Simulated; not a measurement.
TiAu:

```
Au Ti
1.0
     4.61507    0.00000    0.00000
     0.00000    2.95519    0.00000
     0.00000    0.00000    4.94751
Au Ti
2 2
Direct
  0.75000 0.50000 0.67589
  0.25000 0.50000 0.32411
  0.75000 0.00000 0.17981
  0.25000 0.00000 0.82019
```

The cell is a database's computed one.

Base run:

| Quantity | Value |
| --- | --- |
| Program | unnamed code |
| Functional | BLYP |
| Potentials or basis | built-in PAW |
| Cutoff | 420 eV (not typed: the program's choice for these potentials) |
| k mesh | 6 × 9 × 6 |
| Occupations | fermi-dirac, width 0.05 eV |
| Spin | no spin polarisation |

Its results: band gap on the k mesh none (metal or under the smearing width); pressure 7.7 GPa; largest force 0.340 eV/Å.

Task: The run is repeated on the same cell with these changes: functional from BLYP to revPBE. What comes out?

Result: Band gap on the k mesh none (metal or under the smearing width); pressure 3.2 GPa; largest force 0.267 eV/Å.

Caveats: spin-orbit coupling is left out, which moves the levels of the heavy elements; the PAW data sets come from PBE, with cores solved anew for the run's functional, which leaves a small shift of forces and pressure.

Wall-clock times with 4 atoms in the input: BLYP band structure, 3.7 s; revPBE band structure, 4.5 s. They ran on 2 threads of AMD EPYC 9R45 (Zen 5). The times give a sense of scale, and aren't a controlled comparison. The hosts were shared, so the times are rough. The program was a development build.
